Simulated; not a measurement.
Runs of the program on MgO2. Symmetry: R-3m, No. 166, trigonal system. Conventional cell: a = 3.210 Å, b = 3.210 Å, c = 10.482 Å, α = 90.00°, β = 90.00°, γ = 120.00°. Mg (site symmetry -3m) is surrounded by 6 O at 2.11 Å. Around O (site symmetry 3m) lie 1 O at 1.49 Å. The cell comes from a database or a generator and needn't be the stable form of this composition.

```csv
share of exact exchange,gap on the mesh (eV),pressure (GPa),largest force (eV/Å)
0.05,3.01,-1.9,0.27
0.5,7.02,(c),1.78
0.4,6.12,-10.2,1.47
0.25,4.77,-6.8,0.99
0.2,(d),-5.6,0.82
0.1,(b),-3.2,0.46
0.3,5.22,-8.0,(a)
0.15,3.89,-4.4,0.64
```

Alike in all rows: task single point; level HSE06 form with a typed share of exact exchange; potentials or basis built-in PAW; no spin polarisation; cell as given; k mesh 5 × 5 × 5; cutoff (eV) 420; smearing fermi-dirac 0.05 eV; the mesh is coarse, so values aren't converged.

Question: Estimate the missing entries.

Answer: (a) 1.15; (b) 3.44; (c) -12.4; (d) 4.33.

Caveats: all runs use coarse meshes; odd divisions of the mesh miss points on the zone boundary, where band edges often lie, so the gap on the mesh can be too wide; the PAW data sets come from PBE, with cores solved anew for the run's functional, which leaves a small shift of forces and pressure; the thresholds are loose for stress; forces of over 1 eV/Å show positions far from the minimum, so gaps and moduli don't describe the material at rest (some runs).

A k mesh can miss the band edges.

Run times: 8 timed runs behind this (inputs of 3 atoms) needed 5.3 to 6.5 s of wall time each (median 5.9 s), on 2 threads of Intel Xeon 6975P-C (Granite Rapids). Launch command: `dft run input.yaml --threads 2 --pin off --max-ram 5632MiB --backend cpu --events-out ev --progress --plain --runs-dir out`. The hosts were shared, and the program was a development build.
